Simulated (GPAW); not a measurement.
# SnS (Pnma) in GPAW: notebook

The runs below take SnS through eps q, second-harmonic response, with PBE.

Everything below comes from runs of GPAW 26.7.0. Logs are shortened: lines on timing, memory, paths and dates and some standing lists are left out, and cuts for length are marked. The log counts tension as positive stress, the text compression.

## (1) The undisturbed crystal

It takes space group Pnma (No. 62, orthorhombic). The conventional cell has a = 11.200 Å, b = 3.987 Å, c = 4.334 Å, α = 90.00°, β = 90.00°, γ = 90.00°. Sn (site symmetry m) has 3 S at 2.63 to 2.67 Å as nearest neighbours. S (site symmetry m) is surrounded by 3 Sn at 2.63 to 2.67 Å.

## (2) Eps q, PBE (atoms moved at random, drawn with an rms of 0.02 Å)

Contents of run.py:

```python
import numpy as np
from ase.dft.bandgap import bandgap
from ase.io import read, write
from gpaw import GPAW, PW
from gpaw.response.df import DielectricFunction

atoms = read('POSCAR')

calc = GPAW(mode=PW(450),
            xc='PBE',
            kpts={'size': (2, 4, 3), 'gamma': True},
            occupations={'name': 'fermi-dirac', 'width': 0.001},
            nbands=62,
            convergence={'density': 1e-06},
            maxiter=150,
            txt='gpaw.txt')
atoms.calc = calc
energy = atoms.get_potential_energy()
calc.write('gs.gpw')
write('result.traj', atoms)
print(f'Energy: {energy:.6f} eV')
print('Fermi level:', round(calc.get_fermi_level(), 4), 'eV')
print(f'Gap: {bandgap(calc)[0]:.4f} eV, direct: {bandgap(calc, direct=True)[0]:.4f} eV')

dense = calc.fixed_density(kpts={'size': (4, 4, 4), 'gamma': True},
                           nbands=126, convergence={'bands': 120},
                           update_fermi_level=True, txt='dense.txt')
dense.write('dense.gpw', mode='all')

df = DielectricFunction('dense.gpw', frequencies=np.array([0.0]), hilbert=False, eta=0.001,
                        ecut=80, nbands=120, txt='df.txt')
for q_c in [[0.0, 0.0, 0.25], [0.0, 0.0, 0.5], [0.0, 0.0, 0.75], [0.25, 0.25, 0.0], [0.5, 0.5, 0.0], [0.75, 0.75, 0.0]]:
    e0, e = df.get_dielectric_function(xc='ALDA', q_c=q_c, filename=None)
    q = np.linalg.norm(2 * np.pi * np.array(q_c) @ atoms.cell.reciprocal())
    print(q_c, f'|q| = {q:.4f} 1/A: eps {e0[0].real:.4f} without, {e[0].real:.4f} with local fields')
```

Contents of POSCAR:

```
SnS
1.0
   11.2000000000      0.0000000000      0.0000000000
    0.0000000000      3.9870000000      0.0000000000
    0.0000000000      0.0000000000      4.3340000000
Sn S
4 4
Direct
    0.8789900000      0.7561500000      0.8814020000
    0.6198560000      0.2458580000      0.3773880000
    0.3817720000      0.7547840000      0.6154780000
    0.1194560000      0.2455760000      0.1182440000
    0.1490730000      0.7480940000      0.5234310000
    0.3520410000      0.2484230000      0.0209270000
    0.6492830000      0.7468820000      0.9838370000
    0.8512900000      0.2506950000      0.4798470000
```

Potentials or basis: GPAW PAW data sets (gpaw-data 1.2.1), pw.

Command:

```console
> OMP_NUM_THREADS=1 python run.py
```

gpaw.txt:

```text
__  _  _
 | _ |_)|_||  |
 |__||  | ||/\| - 26.7.0

Input parameters:
  mode=PW(ecut=450.00000000000006),
  convergence={'density': 1e-06},
  kpts=MonkhorstPack(size=(2, 4, 3), gamma=True),
  maxiter=150,
  nbands=62,
  occupations=Occupations(name='fermi-dirac', width=0.001),
  xc=XC(name='PBE')

Diagonalizing LCAO Hamiltonian
Converting LCAO to pw mode
   .---------------------------.
  /|                 S     Sn  |
 * |         Sn                |
 | |   S                       |
 | |                     S     |
 | .---------------Sn----------.
 |/  Sn    S                  /
 *---------------------------*

Atoms  # Å, Bohr magnetons
|   | symbol |        x |        y |        z |    initial magnetic moments |
|---|--------|----------|----------|----------|-----------------------------|
| 0 |     Sn | 9.844688 | 3.014770 | 3.819996 | ( 0.0000,  0.0000,  0.0000) |
| 1 |     Sn | 6.942387 | 0.980236 | 1.635600 | ( 0.0000,  0.0000,  0.0000) |
| 2 |     Sn | 4.275846 | 3.009324 | 2.667482 | ( 0.0000,  0.0000,  0.0000) |
| 3 |     Sn | 1.337907 | 0.979112 | 0.512469 | ( 0.0000,  0.0000,  0.0000) |
| 4 |      S | 1.669618 | 2.982651 | 2.268550 | ( 0.0000,  0.0000,  0.0000) |
| 5 |      S | 3.942859 | 0.990463 | 0.090698 | ( 0.0000,  0.0000,  0.0000) |
| 6 |      S | 7.271970 | 2.977819 | 4.263950 | ( 0.0000,  0.0000,  0.0000) |
| 7 |      S | 9.534448 | 0.999521 | 2.079657 | ( 0.0000,  0.0000,  0.0000) |

Unit cell  # Å
| periodic |         x |        y |        z |   lengths |    angles |
|----------|-----------|----------|----------|-----------|-----------|
|      yes | 11.200000 | 0.000000 | 0.000000 | 11.200000 | 90.000000 |
|      yes |  0.000000 | 3.987000 | 0.000000 |  3.987000 | 90.000000 |
|      yes |  0.000000 | 0.000000 | 4.334000 |  4.334000 | 90.000000 |

Number of symmetries: 1
Symmetry operations  # r_c * U_cc + t_c -> r_c
|   | kind |            matrix            |
|---|------|------------------------------|
| 0 |  E   |  1, 0, 0,  0, 1, 0,  0, 0, 1 |

BZ-sampling:
  Number of BZ points: 24
  Number of IBZ points: 14

  Monkhorst-Pack size: [2, 4, 3]
  Monkhorst-Pack shift: [0.25, 0.125, 0.0]

K-points  # in reciprocal-cell coordinates
|     |                                coordinates |     weight |
|-----|--------------------------------------------|------------|
|   0 | (  0.00000000,   0.00000000,   0.00000000) | 0.04166667 |
|   1 | (  0.00000000,   0.00000000,   0.33333333) | 0.08333333 |
|   2 | (  0.00000000,   0.25000000,  -0.33333333) | 0.08333333 |
|   3 | (  0.00000000,   0.25000000,   0.00000000) | 0.08333333 |
|   4 | (  0.00000000,   0.25000000,   0.33333333) | 0.08333333 |
|   5 | (  0.00000000,   0.50000000,   0.00000000) | 0.04166667 |
|   6 | (  0.00000000,   0.50000000,   0.33333333) | 0.08333333 |
|   7 | (  0.50000000,   0.00000000,   0.00000000) | 0.04166667 |
|   8 | (  0.50000000,   0.00000000,   0.33333333) | 0.08333333 |
|   9 | (  0.50000000,   0.25000000,  -0.33333333) | 0.08333333 |
| ... |                                            |            |
|  13 | (  0.50000000,   0.50000000,   0.33333333) | 0.08333333 |

Plane wave coefficients: 4222
Cutoff: 450.00000000000006 eV

Spin-components: 1 (collinear spins)
Bands:           62
Projectors:      44
Spin-degeneracy: 2
Datatype:        complex128

Density:
  Valence electrons: 80.0
  Components: 1
  Grid points: [56 20 24]
  Charge: 0.0  # |e|

Potential:
  Grid points: [56 20 24]

species:
  Sn:
    name:    Tin
    Z:       50.0
    valence: 14
    core:    36
    charge:  0.0  # [|e|]
    compensation charges:
      type: gauss
      rc: 0.38  # [Å]
      lmax: 2
    cutoffs:
      filter: 2.23  # [Å]
      core: 2.35  # [Å]
    projectors
    | kind |    occ | energy [eV] | rcut [Å] |
    |------|--------|-------------|----------|
    |   5s |  2.000 |     -10.538 |    1.201 |
    |   5p |  2.000 |      -3.696 |    1.270 |
    |   4d | 10.000 |     -25.845 |    1.185 |
    |    s |        |      16.674 |    1.201 |
    |    p |        |      23.515 |    1.270 |
    |    d |        |       1.367 |    1.185 |

    Using partial waves for Sn as LCAO basis

  S:
    name:    Sulfur
    Z:       16.0
    valence: 6
    core:    10
    charge:  0.0  # [|e|]
    compensation charges:
      type: gauss
      rc: 0.24  # [Å]
      lmax: 2
    cutoffs:
      filter: 1.77  # [Å]
      core: 1.66  # [Å]
    projectors
    | kind |    occ | energy [eV] | rcut [Å] |
    |------|--------|-------------|----------|
    |   3s |  2.000 |     -17.254 |    0.974 |
    |   3p |  4.000 |      -7.008 |    0.979 |
    |    s |        |       9.957 |    0.974 |
    |    p |        |      20.203 |    0.979 |
    |    d |        |       0.000 |    0.900 |

    Using partial waves for S as LCAO basis

Reference energy: -715473.252819  # eV

eigensolver:
  PPCG
  Converge bands: occupied
  niter=2

density mixing:
  MSR1-Mixer
  Pratt-step length: 0.05
  Maximum mixing coefficient: 0.75
  Old densities: 10
  SVD Regularization: 0.005
  Good broyden scale: 1.0
  Trust region scale: 1.0
  Backstep threshold: 4.0
  History deletion threshold: 6.0
  Fourier metric: weight=20.0, sigma=0.015

occupation numbers:
  Fermi-Dirac:
    width: 0.0010  # eV

poisson solver:
  ecut: 3600.0000000000005  # eV

xc functional:
  name: PBE with 2 nearest neighbor stencil

convergence criteria:
- Maximum integral of absolute [dens]ity change: 1e-06 electrons / valence electron
- Maximum [total energy] change in last 3 cyles: 0.0005 eV / valence electron
- Maximum integral of absolute [eigenst]ate change: 4e-08 eV^2 / valence electron
maximum number of iterations: 150

SCF iterations
|iter     | |      energy | eigst |  dens |
|---------|-|-------------|-------|-------|
|iter:   1| |  -37.084451 | +0.09 |       |
|iter:   2| |  -36.896486 | -1.43 | -1.23 |
|iter:   3| |  -36.098238 | -1.63 | -1.28 |
|iter:   4| |  -36.032024 | -2.23 | -1.72 |
|iter:   5| |  -36.032818 | -3.16 | -2.10 |
|iter:   6| |  -36.028262c| -3.63 | -2.37 |
|iter:   7| |  -36.025054c| -4.28 | -2.56 |
|iter:   8| |  -36.024748c| -4.92 | -3.05 |
|iter:   9| |  -36.024665c| -5.75 | -3.30 |
|iter:  10| |  -36.024669c| -6.89 | -3.89 |
|iter:  11| |  -36.024669c| -7.44c| -4.54 |
|iter:  12| |  -36.024669c| -7.82c| -5.16 |
|iter:  13| |  -36.024669c| -8.19c| -5.54 |
|iter:  14| |  -36.024669c| -8.50c| -5.96 |
|iter:  15| |  -36.024669c| -8.78c| -6.47c|

Converged in 15 steps
Energy contributions relative to reference atoms: (reference = -715473.252819)

Energy contributions:
  Kinetic:          53.826039
  Coulomb:         -53.849875
  Zero:              0.236937
  External:          0.000000
  Xc:              -36.237771
  Entropy:          -0.000000
  Spinorbit:         0.000000
  ----------------------------
  Free energy:     -36.024669
  Extrapolated:    -36.024669

dipole moment: (-0.114654, -0.042886, 0.300158)  # |e|*Ang

Fermi level: 6.550
Eigenvalues  # (at kpt = [0.000, 0.000, 0.000])
| band index |      eig [eV] | occ [0-2] |
|------------|---------------|-----------|
|          0 |       -15.332 |     2.000 |
|        ... |               |           |
|         32 |         2.769 |     2.000 |
|         33 |         2.828 |     2.000 |
|         34 |         3.520 |     2.000 |
|         35 |         3.816 |     2.000 |
|         36 |         4.042 |     2.000 |
|         37 |         4.772 |     2.000 |
[... 8 lines left out ...]
|         46 |        10.096 |     0.000 |
|         47 |        10.906 |     0.000 |
|        ... |               |           |
|         61 |        15.024 |     0.000 |

Gap: 1.021 eV
Transition (v -> c):
  (s=0, k=1, n=39, [0.00, 0.00, 0.33]) -> (s=0, k=0, n=40, [0.00, 0.00, 0.00])
Direct/indirect transitions are different
Direct gap: 1.263 eV
Transition at: (s=0, k=1, n=39, [0.00, 0.00, 0.33])
# Writing to gs.gpw (mode='')
```

Run time: 23 min. Hardware: 1 thread of Arm Neoverse V2, shared host; peak memory 3.1 GiB.

What came out:

```yaml
Free_energy: -36.0247 eV
Band_gap_on_the_k_mesh: 1.02 eV, indirect (least direct gap 1.26 eV)
```

Caveat: spin-orbit coupling is left out, which moves the levels of the heavy elements.

## (3) Second-harmonic response, PBE (atoms moved at random, drawn with an rms of 0.02 Å)

Contents of run.py:

```python
import numpy as np
from ase.dft.bandgap import bandgap
from ase.io import read, write
from gpaw import GPAW, PW
from gpaw.nlopt.matrixel import make_nlodata
from gpaw.nlopt.shg import get_shg
from gpaw.nlopt.shift import get_shift

atoms = read('POSCAR')

calc = GPAW(mode=PW(450),
            xc='PBE',
            kpts={'size': (2, 4, 3), 'gamma': True},
            occupations={'name': 'fermi-dirac', 'width': 0.05},
            nbands=62,
            convergence={'density': 1e-06},
            maxiter=60,
            txt='gpaw.txt')
atoms.calc = calc
energy = atoms.get_potential_energy()
calc.write('gs.gpw')
write('result.traj', atoms)
print(f'Energy: {energy:.6f} eV')
print('Fermi level:', round(calc.get_fermi_level(), 4), 'eV')
print(f'Gap: {bandgap(calc)[0]:.4f} eV, direct: {bandgap(calc, direct=True)[0]:.4f} eV')

dense = calc.fixed_density(kpts={'size': (4, 6, 5), 'gamma': True},
                           nbands=86, convergence={'bands': 80},
                           symmetry={'point_group': False}, txt='dense.txt')
dense.write('dense.gpw', mode='all')

nlodata = make_nlodata('dense.gpw', nf=80)
freqs = np.linspace(0, 6, 121)
shg, shift = [freqs], [freqs]
for pol in ['xxx', 'xxy', 'xxz']:
    chi = get_shg(nlodata, freqs=freqs, eta=0.2, pol=pol, gauge='lg', out_name=f'shg_{pol}.npy')[1] * 1e12  # pm/V
    sigma = get_shift(nlodata, freqs=freqs, eta=0.2, pol=pol, out_name=f'shift_{pol}.npy')[1] * 1e6  # uA/V^2
    shg += [chi.real, chi.imag]
    shift += [sigma.real]
    print(f'chi(2) {pol} at zero frequency: {chi[0].real:.3f} pm/V')
np.savetxt('shg.dat', np.array(shg).T, fmt='%.3f')
np.savetxt('shift.dat', np.array(shift).T, fmt='%.3f')
```

POSCAR is that of step 2.

Potentials or basis: GPAW PAW data sets (gpaw-data 1.2.1), pw.

Command:

```console
> OMP_NUM_THREADS=1 python run.py
```

gpaw.txt:

```text
__  _  _
 | _ |_)|_||  |
 |__||  | ||/\| - 26.7.0

Input parameters:
  mode=PW(ecut=450.00000000000006),
  convergence={'density': 1e-06},
  kpts=MonkhorstPack(size=(2, 4, 3), gamma=True),
  maxiter=60,
  nbands=62,
  occupations=Occupations(name='fermi-dirac', width=0.05),
  xc=XC(name='PBE')

Diagonalizing LCAO Hamiltonian
Converting LCAO to pw mode
   .---------------------------.
  /|                 S     Sn  |
 * |         Sn                |
 | |   S                       |
 | |                     S     |
 | .---------------Sn----------.
 |/  Sn    S                  /
 *---------------------------*

Atoms  # Å, Bohr magnetons
|   | symbol |        x |        y |        z |    initial magnetic moments |
|---|--------|----------|----------|----------|-----------------------------|
| 0 |     Sn | 9.844688 | 3.014770 | 3.819996 | ( 0.0000,  0.0000,  0.0000) |
| 1 |     Sn | 6.942387 | 0.980236 | 1.635600 | ( 0.0000,  0.0000,  0.0000) |
| 2 |     Sn | 4.275846 | 3.009324 | 2.667482 | ( 0.0000,  0.0000,  0.0000) |
| 3 |     Sn | 1.337907 | 0.979112 | 0.512469 | ( 0.0000,  0.0000,  0.0000) |
| 4 |      S | 1.669618 | 2.982651 | 2.268550 | ( 0.0000,  0.0000,  0.0000) |
| 5 |      S | 3.942859 | 0.990463 | 0.090698 | ( 0.0000,  0.0000,  0.0000) |
| 6 |      S | 7.271970 | 2.977819 | 4.263950 | ( 0.0000,  0.0000,  0.0000) |
| 7 |      S | 9.534448 | 0.999521 | 2.079657 | ( 0.0000,  0.0000,  0.0000) |

Unit cell  # Å
| periodic |         x |        y |        z |   lengths |    angles |
[... 133 lines left out ...]
- Maximum [total energy] change in last 3 cyles: 0.0005 eV / valence electron
- Maximum integral of absolute [eigenst]ate change: 4e-08 eV^2 / valence electron
maximum number of iterations: 60

SCF iterations
|iter     | |      energy | eigst |  dens |
|---------|-|-------------|-------|-------|
|iter:   1| |  -37.084451 | +0.09 |       |
|iter:   2| |  -36.896486 | -1.43 | -1.23 |
|iter:   3| |  -36.098235 | -1.63 | -1.28 |
|iter:   4| |  -36.032022 | -2.23 | -1.72 |
|iter:   5| |  -36.032816 | -3.16 | -2.10 |
|iter:   6| |  -36.028260c| -3.63 | -2.37 |
|iter:   7| |  -36.025052c| -4.28 | -2.56 |
|iter:   8| |  -36.024746c| -4.92 | -3.05 |
|iter:   9| |  -36.024663c| -5.75 | -3.30 |
|iter:  10| |  -36.024667c| -6.89 | -3.89 |
|iter:  11| |  -36.024667c| -7.44c| -4.54 |
|iter:  12| |  -36.024667c| -7.82c| -5.16 |
|iter:  13| |  -36.024667c| -8.19c| -5.54 |
|iter:  14| |  -36.024667c| -8.50c| -5.96 |
|iter:  15| |  -36.024667c| -8.78c| -6.47c|

Converged in 15 steps
Energy contributions relative to reference atoms: (reference = -715473.252819)

Energy contributions:
  Kinetic:          53.825985
  Coulomb:         -53.849824
  Zero:              0.236937
  External:          0.000000
  Xc:              -36.237763
  Entropy:          -0.000005
  Spinorbit:         0.000000
  ----------------------------
  Free energy:     -36.024670
  Extrapolated:    -36.024667

dipole moment: (-0.114655, -0.042886, 0.300158)  # |e|*Ang

Fermi level: 6.394
Eigenvalues  # (at kpt = [0.000, 0.000, 0.000])
| band index |      eig [eV] | occ [0-2] |
|------------|---------------|-----------|
|          0 |       -15.332 |     2.000 |
|        ... |               |           |
|         32 |         2.769 |     2.000 |
|         33 |         2.828 |     2.000 |
|         34 |         3.520 |     2.000 |
|         35 |         3.816 |     2.000 |
|         36 |         4.042 |     2.000 |
|         37 |         4.772 |     2.000 |
[... 8 lines left out ...]
|         46 |        10.096 |     0.000 |
|         47 |        10.906 |     0.000 |
|        ... |               |           |
|         61 |        15.024 |     0.000 |

Gap: 1.021 eV
Transition (v -> c):
  (s=0, k=1, n=39, [0.00, 0.00, 0.33]) -> (s=0, k=0, n=40, [0.00, 0.00, 0.00])
Direct/indirect transitions are different
Direct gap: 1.263 eV
Transition at: (s=0, k=1, n=39, [0.00, 0.00, 0.33])
# Writing to gs.gpw (mode='')
```

stdout:

```text
Energy: -36.024667 eV
Fermi level: 6.394 eV
Gap: 1.0209 eV, direct: 1.2633 eV
Calculating momentum matrix elements for spin channel 0.

Calculation in the lg gauge for element xxx.

Calculation for element xxx.

chi(2) xxx at zero frequency: 12.924 pm/V
Calculation in the lg gauge for element xxy.

Calculation for element xxy.

chi(2) xxy at zero frequency: 2.109 pm/V
Calculation in the lg gauge for element xxz.

Calculation for element xxz.

chi(2) xxz at zero frequency: 4.237 pm/V
```

dense.txt:

```text
Diagonalizing LCAO Hamiltonian
Converting LCAO to pw mode
convergence criteria:
- Maximum integral of absolute [eigenst]ate change: 4e-08 eV^2 / valence electron
maximum number of iterations: 60

SCF iterations
|iter     | |      energy | eigst |  dens |
|---------|-|-------------|-------|-------|
|iter:   1| |             | +2.96 |       |
|iter:   2| |             | +1.81 |       |
|iter:   3| |             | +1.16 |       |
|iter:   4| |             | +0.38 |       |
|iter:   5| |             | -0.21 |       |
|iter:   6| |             | -0.74 |       |
|iter:   7| |             | -1.16 |       |
|iter:   8| |             | -1.55 |       |
|iter:   9| |             | -1.91 |       |
|iter:  10| |             | -2.28 |       |
|iter:  11| |             | -2.65 |       |
|iter:  12| |             | -3.03 |       |
|iter:  13| |             | -3.40 |       |
|iter:  14| |             | -3.78 |       |
|iter:  15| |             | -4.17 |       |
|iter:  16| |             | -4.56 |       |
|iter:  17| |             | -4.98 |       |
|iter:  18| |             | -5.35 |       |
|iter:  19| |             | -5.78 |       |
|iter:  20| |             | -6.14 |       |
|iter:  21| |             | -6.55 |       |
|iter:  22| |             | -6.89 |       |
|iter:  23| |             | -7.22 |       |
|iter:  24| |             | -7.53c|       |
SCF steps: 24
  __  _  _
 | _ |_)|_||  |
 |__||  | ||/\| - 26.7.0

Input parameters:
  mode=PW(ecut=450.00000000000006),
  convergence={'bands': 80},
  gpts=array([56, 20, 24]),
  kpts=MonkhorstPack(size=(4, 6, 5), gamma=True),
  maxiter=60,
  nbands=86,
  occupations=Occupations(name='fermi-dirac', width=0.05),
  symmetry=Symmetry(point_group=False),
  xc=XC(name='PBE')
# Writing to dense.gpw (mode='all')
```

Run time: 21 min. Hardware: 1 thread of Arm Neoverse V2, shared host; peak memory 0.8 GiB.

The run converged, but some of its settings lie outside the range that counts as converged, so its numbers aren't taken as properties of the crystal.

Results:

- Free energy: -36.0247 eV
- Band gap on the k mesh: 1.02 eV, indirect (least direct gap 1.26 eV)

Caveat: independent particles: no local fields, no excitons, no shift of the gap; the long-wavelength limit can be off by a per cent or two; spin-orbit coupling is left out, which moves the levels of the heavy elements; an odd mesh through Γ misses points on the zone boundary, where band edges often lie.
